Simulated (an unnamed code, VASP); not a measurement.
**TlBr: VASP beside the unnamed code**

File INCAR:

```
SYSTEM = TlBr
  ALGO = Fast
  EDIFF = 1E-8
  ENCUT = 520
  GGA = PE
  ISIF = 2
  ISMEAR = -1
  LASPH = .True.
  LCHARG = .False.
  LEFG = .True.
  LREAL = .False.
  LWAVE = .False.
  NBANDS = 17
  NELM = 100
  PREC = Accurate
  SIGMA = 0.01
```

The input KPOINTS:

```
k-points
0
Gamma
  6 6 6
  0 0 0
```

Contents of POSCAR:

```
TlBr
1.0
    4.0103056021      0.0000000000      0.0000000000
    0.0000000000      4.0103056021      0.0000000000
    0.0000000000      0.0000000000      3.8906000000
Tl Br
1 1
Direct
    0.0000000000      0.0000000000      0.0000000000
    0.5000000000      0.5000000000      0.5000000000
```

Input for the unnamed code:

```yaml
crystal:
  lattice:
    - [4.0103056021, 0.0, 0.0]
    - [0.0, 4.0103056021, 0.0]
    - [0.0, 0.0, 3.8906]
  atoms:
    - { symbol: Tl, position: [0.0, 0.0, 0.0] }
    - { symbol: Br, position: [0.5, 0.5, 0.5] }
kpoints:
  mp_grid: { grid: [6, 6, 6] }
scf:
  occupations: { method: fermi_dirac, width: 0.01 }
hamiltonian:
  xc: pbe
  pseudopotentials: { kind: all_electron, datasets: crystal }
output:
  forces: true
  stress: true
  eigenvalues: true
  efg: { contact_densities: true }
```

Change from the starting cell: z stretched by -2 % at fixed volume, crystal datasets.

Alike in both runs: task electric field gradients; functional PBE; k mesh 6 × 6 × 6; occupations fermi-dirac, width 0.01 eV; no spin polarisation.

|  | VASP | unnamed code |
| --- | --- | --- |
| version | VASP 6.6.1 | unnamed code |
| potentials or method | VASP PAW PBE potentials, release 64 (Tl_d, Br) | all-electron PAW with datasets made for the crystal, scalar-relativistic |
| plane-wave cutoff (eV) | 520 | see its input |

VASP gave:

- gap on the k mesh at the Fermi level (eV): 1.70
- pressure (GPa): 1.4
- largest component of the traceless stress (GPa): 0.52
- Vzz of the field gradient on the site that differs most (V/Å²): 2.9

What did the unnamed code give for the same quantities?

gap on the k mesh at the Fermi level (eV): 1.69; pressure (GPa): 1.4; largest component of the traceless stress (GPa): 0.52; Vzz of the field gradient on the site that differs most (V/Å²): 7.2.

The unnamed code ran all-electron here, so the differences hold the error of VASP's frozen core and of both bases. The unnamed code warned: «gradients_without_spin_orbit».

Caveats: spin-orbit coupling is left out, which as a rule narrows the gap of such compounds by several tenths of an eV. A k mesh can miss the band edges.
